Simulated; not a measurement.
# LaNi2Ge2 (I4/mmm): probes of nuclei, edges and cores, part 2 of 2

Aim: for LaNi2Ge2 (I4/mmm) in the cell below, make these runs: field gradients and densities at the nuclei; the cell as listed in the source, atoms relaxed.

DFT PBE, scalar-relativistic, plane waves, PAW.

### 3 The cell as listed in the source

input.yaml

```yaml
crystal:
  lattice:
    - [-2.0921672571, 2.0921672571, 4.9407751216]
    - [2.0921672571, -2.0921672571, 4.9407751216]
    - [2.0921672571, 2.0921672571, -4.9407751216]
  atoms:
    - { symbol: La, position: [0.0, 0.0, 0.0] }
    - { symbol: Ni, position: [0.25, 0.75, 0.5] }
    - { symbol: Ni, position: [0.75, 0.25, 0.5] }
    - { symbol: Ge, position: [0.6349735128, 0.6349735128, 0.0] }
    - { symbol: Ge, position: [0.3650264872, 0.3650264872, 0.0] }
basis:
  ecutwfc: 420
  ecutrho_ratio: 4
kpoints:
  mp_grid: { grid: [14, 14, 14] }
hamiltonian:
  xc: pbe
scf:
  occupations: { method: gaussian, width: 0.05 }
output:
  forces: true
  stress: true
  eigenvalues: true
  populations: true
  efg:
    contact_densities: true
    quadrupole_moments_barn: { La: 0.206, Ge: -0.196, Ni: 0.162 }
relax:
  f_tol: 0.01
  max_steps: 40
```

Command:

```
$ dft run input.yaml --threads 2 --pin off --max-ram 5120MiB --backend cpu --events-out ev --progress --plain --runs-dir out
```

What it wrote:

```text
Warning: output.stress: scf.convergence.dr2_threshold = 1e-7 eV (the SCF's general default) is looser than the 5e-10 eV advised for a printed stress (1e-10 eV for each atom of the cell: 5). What an SCF threshold leaves in a stress goes as its square root, and in the free energy as the threshold itself, and one threshold admits the most on a small cell: of the crystals measured, under no hybrid functional and no lock of the moments, on runs that ended without the residual-converged pass, on stresses that held no estimate of that error, the worst erred by over 100 MPa in a component at 1e-7 eV an atom and by under 5 at 1e-10. Every solve of this run answers to scf.convergence.dr2_threshold, and the tensor of one is reported: a single SCF on the reported geometry and on this run's grids (its basis.xc_grid and basis.ecutrho_ratio typed), with scf.convergence.dr2_threshold at 5e-10 eV or tighter, prints it and tightens no other solve. Else set scf.convergence.dr2_threshold to 5e-10 eV or tighter. The threshold is an SCF's pass mark: one that does not reach it within its budget of iterations ends unconverged, or closes short of it on a stop that the run arms, and scf.convergence.dr2_threshold's page says what that costs each kind of run
Warning: RAYON_NUM_THREADS=2 ignored (pool sized by the plan → 2); use --threads N
La: projections on atomic orbitals take those of the free atom [Kr 4d10] 4f0 5s2 5p6 5d1 6s2, of charge +0.00 (hamiltonian.pseudopotentials.projection_atoms); the dataset's partial waves leave at most 1.9e-5 of an orbital's norm unspanned inside its sphere
La: output.efg is read without spin–orbit coupling, which moves field gradients at and beside such atoms by some per cent and up to a factor of two; PAW files take it under magnetization.noncollinear and magnetization.spin_orbit
Engine: dft, aarch64-unknown-linux-gnu
Pseudopotentials: kind: paw
Pseudopotential: La, paw, valence charge 11, recommended cutoff 420 eV (normal), La.paw
Pseudopotential: Ni, paw, valence charge 18, recommended cutoff 420 eV (normal), Ni.paw
Pseudopotential: Ge, paw, valence charge 14, recommended cutoff 420 eV (normal), Ge.paw
Functional definition: PBE
  parameter kappa = 0.804
  parameter beta = 0.06672455060314922
  exchange = pbe_x(kappa = kappa, mu = beta*pi^2/3)
  correlation = pbe_c(beta = beta)
Crystal: 5 atoms, lattice volume = 86.506 Å³
Basis set: ecut = 420 eV, 1661 PW (Γ), exchange–correlation on 80×80×80 points (8 copies of the dense FFT grid, shifted against one another)
Bands: 45, of which v1, the nominal top of the filled ones, is band 38 counted from 1 (37 counted from 0)
Symmetry: 16 space group operations
Space group: I4/mmm (ITA 139), of the structure as read, at distance tolerance 4.4e-5 Å
k-points: 244 of 2744
Non-local potential: La, projectors of the file, l = 0: 3, l = 1: 2, l = 2: 2, l = 3: 3
Non-local potential: Ni, projectors of the file, l = 0: 3, l = 1: 2, l = 2: 3, l = 3: 1
Non-local potential: Ge, projectors of the file, l = 0: 2, l = 1: 2, l = 2: 3, l = 3: 1
PAW form: soft (Blöchl's): semilocal exchange-correlation on the pseudo side does not see the compensation charge
PAW one-centre angular grid: La, 590 points (default); XC on 64 Gauss nodes
PAW one-centre angular grid: Ni, 590 points (default); XC on 64 Gauss nodes
PAW one-centre angular grid: Ge, 590 points (default); XC on 64 Gauss nodes
Initial density: superposition of atomic densities (neutral atoms: chi_scale 0, normalization atom), corrected by the library's trained network
Initial wavefunctions: pseudopotential atomic-orbital guess
Functional: x = pbe(κ = 0.804, μ = 0.2195149727645171), c = pbe(β = 0.06672455060314922)
SCF iter   1: F=—  HF=-26522.930535 eV  |F-HF|=—  |Δ(HF+E_count)|=         —  Δρ=4.66e-3  dr2=1.77e-2  ethr=1.77e-3  ⟨swp⟩=5.9  Hψ=37746  notcnv=0  defer=9
preconditioner: auto → Kerker (q_TF=auto, 2.664 Å⁻¹)  [metal: Δε(μ)=0.009 eV  Ē_g=13.804 eV  σ=0.050 eV  W_gap=0.10  n_scr=32 (ndim 8)  ℏωp=30.1 eV  f_vac=0.000  D(μ)=3.74/eV (n_scr^D=32)]
SCF iter   2: F=—  HF=-26522.928737 eV  |F-HF|=—  |Δ(HF+E_count)|=   1.80e-3  Δρ=1.02e-3  dr2=1.42e-3  ethr=2.35e-5  ⟨swp⟩=2.5  Hψ=21554  notcnv=0  defer=63
SCF iter   3: F=—  HF=-26522.928618 eV  |F-HF|=—  |Δ(HF+E_count)|=   1.19e-4  Δρ=5.40e-4  dr2=4.79e-4  ethr=1.90e-6  ⟨swp⟩=2.1  Hψ=16316  notcnv=0  defer=63
SCF iter   4: F=—  HF=-26522.928583 eV  |F-HF|=—  |Δ(HF+E_count)|=   3.55e-5  Δρ=1.74e-4  dr2=2.55e-5  ethr=6.39e-7  ⟨swp⟩=2.0  Hψ=14974  notcnv=0  defer=63
SCF iter   5: F=—  HF=-26522.928581 eV  |F-HF|=—  |Δ(HF+E_count)|=   1.49e-6  Δρ=7.38e-5  dr2=4.58e-6  ethr=3.40e-8  ⟨swp⟩=2.4  Hψ=18317  notcnv=0  defer=63
SCF iter   6: F=-26522.928580 eV  HF=-26522.928581 eV  |F-HF|=5.05e-7  |Δ(HF+E_count)|=   3.68e-7  Δρ=2.18e-5  dr2=5.30e-7  ethr=3.33e-9  ⟨swp⟩=9.1  Hψ=51123  notcnv=0
SCF 1 converged in 6 iterations: F = -26522.928580 eV  dr2 = 5.30e-7
relax step   1: F+E_penalty+E_count = -26522.92858016 eV  Δ(F+E_penalty+E_count) = +0.000e0 eV  max|allowed force component| = 8.425e-2 eV/Å  Δτ_max = 0.0000 Å  (6 SCF iters, dr2 threshold 2.50e-6 eV, accepted)
Initial density: handed on by an earlier stage of this run
Initial wavefunctions: those handed on with the density
iter 1 solved again at ethr=1.19e-7 eV; its pass at ethr=3.10e-3 eV (dr2=8.93e-5 eV) is discarded
SCF iter   1: F=—  HF=-26522.929158 eV  |F-HF|=—  |Δ(HF+E_count)|=         —  Δρ=3.30e-4  dr2=9.04e-5  ethr=1.19e-7  ⟨swp⟩=2.0  Hψ=30995  notcnv=0  defer=77
preconditioner: auto → Kerker (q_TF=auto, 2.664 Å⁻¹)  [metal: Δε(μ)=0.005 eV  Ē_g=13.768 eV  σ=0.050 eV  W_gap=0.06  n_scr=32 (ndim 8)  ℏωp=30.1 eV  f_vac=0.000  D(μ)=3.80/eV (n_scr^D=32)]
SCF iter   2: F=—  HF=-26522.929156 eV  |F-HF|=—  |Δ(HF+E_count)|=   2.32e-6  Δρ=1.81e-4  dr2=3.51e-5  ethr=1.19e-7  ⟨swp⟩=1.0  Hψ=10365  notcnv=0  defer=77
SCF iter   3: F=—  HF=-26522.929152 eV  |F-HF|=—  |Δ(HF+E_count)|=   4.38e-6  Δρ=4.97e-5  dr2=3.74e-6  ethr=4.68e-8  ⟨swp⟩=2.0  Hψ=13672  notcnv=0  defer=77
iter 4 did not close the SCF: its close was put off for the readings that it lacked (scf_convergence_deferred on its scf_iter line)
SCF iter   4: F=-26522.929151 eV  HF=-26522.929151 eV  |F-HF|=2.23e-7  |Δ(HF+E_count)|=   8.00e-7  Δρ=2.19e-5  dr2=3.29e-7  ethr=4.99e-9  ⟨swp⟩=2.0  Hψ=17167  notcnv=0  defer=77
iter 5 did not close the SCF: its close was put off for the readings that it lacked (scf_convergence_deferred on its scf_iter line)
SCF iter   5: F=-26522.929151 eV  HF=-26522.929151 eV  |F-HF|=3.99e-8  |Δ(HF+E_count)|=   7.73e-8  Δρ=7.44e-6  dr2=4.83e-8  ethr=4.38e-10  ⟨swp⟩=2.0  Hψ=18228  notcnv=0  defer=77
SCF iter   6: F=-26522.929151 eV  HF=-26522.929151 eV  |F-HF|=5.65e-9  |Δ(HF+E_count)|=   6.74e-9  Δρ=3.29e-6  dr2=9.15e-9  ethr=6.43e-11  ⟨swp⟩=6.0  Hψ=42997  notcnv=0
SCF 2 converged in 6 iterations: F = -26522.929151 eV  dr2 = 9.15e-9
relax step   2: F+E_penalty+E_count = -26522.92915066 eV  Δ(F+E_penalty+E_count) = -5.705e-4 eV  max|allowed force component| = 3.603e-2 eV/Å  Δτ_max = 0.0047 Å  (6 SCF iters, dr2 threshold 4.44e-7 eV, accepted)
SCF iter   1: F=—  HF=-26522.929279 eV  |F-HF|=—  |Δ(HF+E_count)|=         —  Δρ=2.44e-4  dr2=4.80e-5  ethr=6.63e-7  ⟨swp⟩=2.0  Hψ=19316  notcnv=0  defer=30
preconditioner: auto → Kerker (q_TF=auto, 2.664 Å⁻¹)  [metal: Δε(μ)=0.004 eV  Ē_g=13.769 eV  σ=0.050 eV  W_gap=0.05  n_scr=32 (ndim 8)  ℏωp=30.1 eV  f_vac=0.000  D(μ)=3.77/eV (n_scr^D=32)]
SCF iter   2: F=—  HF=-26522.929280 eV  |F-HF|=—  |Δ(HF+E_count)|=   8.58e-7  Δρ=1.33e-4  dr2=1.85e-5  ethr=6.40e-8  ⟨swp⟩=1.0  Hψ=12933  notcnv=0  defer=30
SCF iter   3: F=—  HF=-26522.929277 eV  |F-HF|=—  |Δ(HF+E_count)|=   2.35e-6  Δρ=3.20e-5  dr2=1.56e-6  ethr=2.47e-8  ⟨swp⟩=2.0  Hψ=13682  notcnv=0  defer=30
SCF iter   4: F=—  HF=-26522.929277 eV  |F-HF|=—  |Δ(HF+E_count)|=   2.36e-7  Δρ=1.65e-5  dr2=1.62e-7  ethr=2.08e-9  ⟨swp⟩=2.0  Hψ=17262  notcnv=0  defer=30
iter 5 did not close the SCF: its close was put off for the readings that it lacked (scf_convergence_deferred on its scf_iter line)
SCF iter   5: F=-26522.929277 eV  HF=-26522.929277 eV  |F-HF|=1.58e-8  |Δ(HF+E_count)|=   3.36e-8  Δρ=4.32e-6  dr2=1.73e-8  ethr=2.16e-10  ⟨swp⟩=2.0  Hψ=18025  notcnv=0  defer=30
SCF iter   6: F=-26522.929277 eV  HF=-26522.929277 eV  |F-HF|=3.19e-9  |Δ(HF+E_count)|=   3.06e-9  Δρ=2.12e-6  dr2=3.78e-9  ethr=2.31e-11  ⟨swp⟩=6.0  Hψ=44847  notcnv=0
SCF 3 converged in 6 iterations: F = -26522.929277 eV  dr2 = 3.78e-9
relax step   3: F+E_penalty+E_count = -26522.92927702 eV  Δ(F+E_penalty+E_count) = -1.264e-4 eV  max|allowed force component| = 1.543e-4 eV/Å  Δτ_max = 0.0035 Å  (6 SCF iters, accepted)
SCF converged after 6 iterations
Free energy (F): -26522.929277 eV
Harris-Foulkes:  -26522.929277 eV  (|F-HF|=3.19e-9)
Internal energy: -26522.924564 eV  (E = F + TS)
E sigma→0 (E₀):  -26522.926921 eV
Entropy (-TS):   -0.004713 eV (-0.943 meV/atom)
Fermi energy:    13.995637 eV
--- Per-component energies (eV) ---
  E_band       = -855.007159
  E_kinetic    = 986.776115
  E_local      = -14078.577058  (includes V_loc(G=0)·N_el)
  E_nonlocal   = 2210.172321
  E_hartree    = 6139.570163
  E_xc         = -462.458744
  E_vxc        = -498.786469  (∫ρ·V_xc dr)
  E_paw        = -12723.002297  (= ΣΔE_a)
  E_vpaw       = -1753.737716  (= ΣTr[D̂ρ^β])
  E_aug_tail   = 0.001684  (compensation charges beyond the density's cutoff)
  E_ewald      = -8595.406747
  E_smearing   = -0.004713  (= −TS)
  E_closure    = -0.000000  (closes the sum)
  Σ components = -26522.929277   (vs F -26522.929277, Δ=0.00e0)
--- Forces (eV/Å), atoms counted from 1 ---
  atom   1  La    -0.00000000     0.00000000     0.00000000
  atom   2  Ni     0.00000000    -0.00000000     0.00000000
  atom   3  Ni    -0.00000000     0.00000000     0.00000000
  atom   4  Ge     0.00000000     0.00000000     0.00015434
  atom   5  Ge     0.00000000     0.00000000    -0.00015434
  max |Σ_I F_I| component: 6.25e-17 eV/Å
--- Stress (GPa, compression-positive) ---
        2.235588       0.000000      -0.000000
        0.000000       2.235588       0.000000
        0.000000      -0.000000       2.010185
  P = ⅓ Tr σ = 2.1605 GPa (21.605 kbar)
--- PAW observables at the nuclei: V_zz in 10²¹ V/m², potentials from the cell's mean, atoms counted from 1 ---
  atom   1  La V_zz =    -1.618670   η = 0.0000   by run symmetry: allowed   C_q = -8.0627 MHz
            electrostatic potential = -9878.803126 V   contact ρ = 2247071.769333 e/Å³
  atom   2  Ni V_zz =    +0.537953   η = 0.0000   by run symmetry: allowed   C_q = +2.1072 MHz
            electrostatic potential = -3573.877213 V   contact ρ = 130402.659162 e/Å³
  atom   3  Ni V_zz =    +0.537953   η = 0.0000   by run symmetry: allowed   C_q = +2.1072 MHz
            electrostatic potential = -3573.877213 V   contact ρ = 130402.659162 e/Å³
  atom   4  Ge V_zz =    +8.806471   η = 0.0000   by run symmetry: allowed   C_q = -41.7361 MHz
            electrostatic potential = -4328.285118 V   contact ρ = 210249.897074 e/Å³
  atom   5  Ge V_zz =    +8.806471   η = 0.0000   by run symmetry: allowed   C_q = -41.7361 MHz
            electrostatic potential = -4328.285118 V   contact ρ = 210249.897074 e/Å³
--- Band table (eV; the first three rows and the last of 244) ---
  k-point 0: bands = ["-88.9904", "-88.9885", "-49.4163", "-49.4136", "-49.4008", "-49.4008", "-49.3860", "-49.3860", "-18.1480", "-10.1183", "-10.0679", "-10.0679", "-10.0256", "-10.0256", "-10.0069", "-10.0047", "-9.9968", "-9.9939", "-9.9791", "-1.9826", "-1.8198", "-1.8198", "3.1414", "6.7687", "8.9188", "11.1996", "11.1996", "11.5171", "11.8266", "11.8266", "12.1573", "12.4437", "12.7318", "12.7318", "12.7866", "12.8010", "13.2626", "13.6105", "15.3869", "15.3869", "15.8930", "16.5408", "16.6577", "16.6699", "16.6699"]
  k-point 1: bands = ["-88.9904", "-88.9886", "-49.4162", "-49.4137", "-49.4009", "-49.4000", "-49.3868", "-49.3859", "-18.1458", "-10.1183", "-10.0682", "-10.0680", "-10.0259", "-10.0254", "-10.0067", "-10.0043", "-9.9965", "-9.9939", "-9.9794", "-1.9782", "-1.8511", "-1.8351", "3.2472", "6.7285", "9.0006", "11.0403", "11.2213", "11.5631", "11.5711", "11.7475", "12.3394", "12.4364", "12.6601", "12.7503", "12.7505", "12.7924", "13.3635", "13.5987", "15.0094", "15.5222", "16.0488", "16.5415", "16.6573", "16.6609", "16.6613"]
  k-point 2: bands = ["-88.9902", "-88.9887", "-49.4160", "-49.4139", "-49.4011", "-49.3978", "-49.3891", "-49.3858", "-18.1399", "-10.1185", "-10.0694", "-10.0684", "-10.0265", "-10.0247", "-10.0061", "-10.0032", "-9.9957", "-9.9938", "-9.9801", "-1.9661", "-1.9286", "-1.8777", "3.5326", "6.6330", "9.1858", "10.7098", "10.9673", "11.2868", "11.6572", "11.6875", "12.4315", "12.5261", "12.5726", "12.6527", "12.7494", "12.9028", "13.4696", "13.5964", "14.4230", "15.8335", "16.3265", "16.5409", "16.6320", "16.6351", "16.6438"]
  k-point 243: bands = ["-88.9904", "-88.9885", "-49.4163", "-49.4136", "-49.4008", "-49.4008", "-49.3860", "-49.3860", "-18.1460", "-10.1222", "-10.0750", "-10.0750", "-10.0181", "-10.0181", "-10.0113", "-10.0004", "-9.9911", "-9.9875", "-9.9855", "-2.1330", "-1.8242", "-1.8242", "4.5308", "4.7331", "10.1004", "11.0299", "11.0299", "11.5394", "11.6881", "11.6881", "11.7315", "11.7388", "12.7862", "13.2623", "13.2623", "13.2625", "14.3991", "15.0695", "15.9802", "16.1291", "16.3409", "16.3409", "16.5761", "16.8517", "16.8517"]
--- Relaxed structure (3 steps of the walk, 3 accepted, 0 SCFs on fresh bases) ---
  F+E_penalty+E_count = -26522.92927702 eV   max|allowed force component| = 1.543e-4 eV/Å
  atoms:
    - { symbol: La, position: [-2.6332763077896975e-20, -2.633276307789693e-20, 1.0483312804438102e-34] }
    - { symbol: Ni, position: [0.25, 0.75, 0.5] }
    - { symbol: Ni, position: [0.75, 0.25, 0.5] }
    - { symbol: Ge, position: [0.6341376782936929, 0.6341376782936929, -1.6145461387275076e-35] }
    - { symbol: Ge, position: [0.36586232170630706, 0.36586232170630706, -4.949716614606713e-35] }
--- Löwdin populations: 5 sites ---
  site symbol       q [e]
     0     La     10.8819
     1     Ni     17.4582
     2     Ni     17.4582
     3     Ge     14.4202
     4     Ge     14.4202
  spilling = 0.004818 (of n_electrons = 75.000000)
```

Wall time 93 s (2 threads of Arm Neoverse V1, shared host); peak memory 0.98 GiB.

How the relaxation went:

```
step  energy from step 1 (meV/atom)  largest force component (eV/Å)
   1                            0.0                           0.084
   2                           -0.1                           0.036
   3                           -0.1                           0.000
```

Step 1 is the start. The run keeps the 16 symmetry operations that it found, so it can't reach a distortion that breaks them.

In short: volume 17.301 Å³/atom, pressure 2.16 GPa, metallic.

```
site  Vzz (10²¹ V/m²)     η  isotope  CQ (MHz)
 La1           -1.619  0.00    139La     -8.06
 Ni2            0.538  0.00     61Ni      2.11
 Ni3            0.538  0.00     61Ni      2.11
 Ge4            8.806  0.00     73Ge    -41.74
 Ge5            8.806  0.00     73Ge    -41.74
```

### 4 Results

What follows sums up all 2 parts.

| quantity | value |
| --- | --- |
| largest field gradient | 8.87 × 10²¹ V/m² at Ge4 |
| largest field gradient (listed cell) | 8.81 × 10²¹ V/m² at Ge4 |
| pressure at the listed cell | 2.2 GPa |

**Reading.** At the listed cell this level shows 2.2 GPa: it wants a larger volume, 17.64 against 17.30 Å³/atom. Spin polarisation wasn't allowed in this run.
